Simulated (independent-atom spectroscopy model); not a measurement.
Microprobe k-ratios of Hg₂TeS

Material: Hg₂TeS, density 7.293 g/cm³ (from a DFT-relaxed cell). k-ratios are calculated against notional pure-element standards by Monte Carlo with 8000 tracks; absorption is included, secondary fluorescence is not, and H to Be give no line.

Beam 15 keV at normal incidence, take-off angle 40°.

| line | mass share (%) | k-ratio | k / mass fraction | escaping fraction | mean depth (nm) |
| --- | --- | --- | --- | --- | --- |
| Hg Mα | 71.5 | 0.671 | 0.94 | 0.76 | 250 |
| Te Lα | 22.7 | 0.196 | 0.86 | 0.77 | 220 |
| S Kα | 5.7 | 0.0625 | 1.09 | 0.75 | 250 |

Run: 0.46 s of CPU time on 1 thread of Intel(R) Xeon(R) Processor @ 2.60GHz (shared host), peak memory 0.87 GiB. The time includes the standards where they had not yet been cached.
